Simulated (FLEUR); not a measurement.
CuO:

```
CELL_PARAMETERS angstrom
4.16094 0.00000 0.00000
0.00000 4.16094 0.00000
0.00000 0.00000 3.88764
ATOMIC_POSITIONS crystal
Cu 0.50000 0.00000 0.50000
Cu 0.00000 0.50000 0.50000
Cu 0.00000 0.00000 0.00000
O 0.00000 0.00000 0.50000
O 0.50000 0.00000 0.00000
O 0.00000 0.50000 0.00000
```

Measurements of this composition are mostly on another form, of space group No. 15.

Program: FLEUR MaX-R8.1 (later development tree). Alike in all runs: task single point; level PBE; potentials or basis all-electron, FLAPW; no spin polarisation; cell as given; k mesh 7 × 7 × 7; smearing fermi-dirac 0.05 eV. Hardware: 1 thread of Arm Neoverse V2, on a shared host.

Order these runs on this cell by their wall time, lowest first.
A. inpgen profile precise; gmax 25 1/bohr; lmax Cu 10, O 7; lnonsphr Cu 8, O 5; kmax 5 1/bohr
B. inpgen profile moderate; gmax 22.5 1/bohr; lmax Cu 7, O 6; lnonsphr Cu 5, O 4; kmax 4.5 1/bohr
C. inpgen profile fast; gmax 20 1/bohr; lmax Cu 5, O 4; lnonsphr Cu 3, O 3; kmax 4 1/bohr

C (150 s), B (330 s), A (740 s).

Caveats: an odd number of electrons without spin polarisation forces a metal; a magnetic or distorted state may lie lower; the run has no spin polarisation; the plane-wave cutoff is short for the small spheres of the light atoms, so energies, forces and moduli aren't converged (some runs).
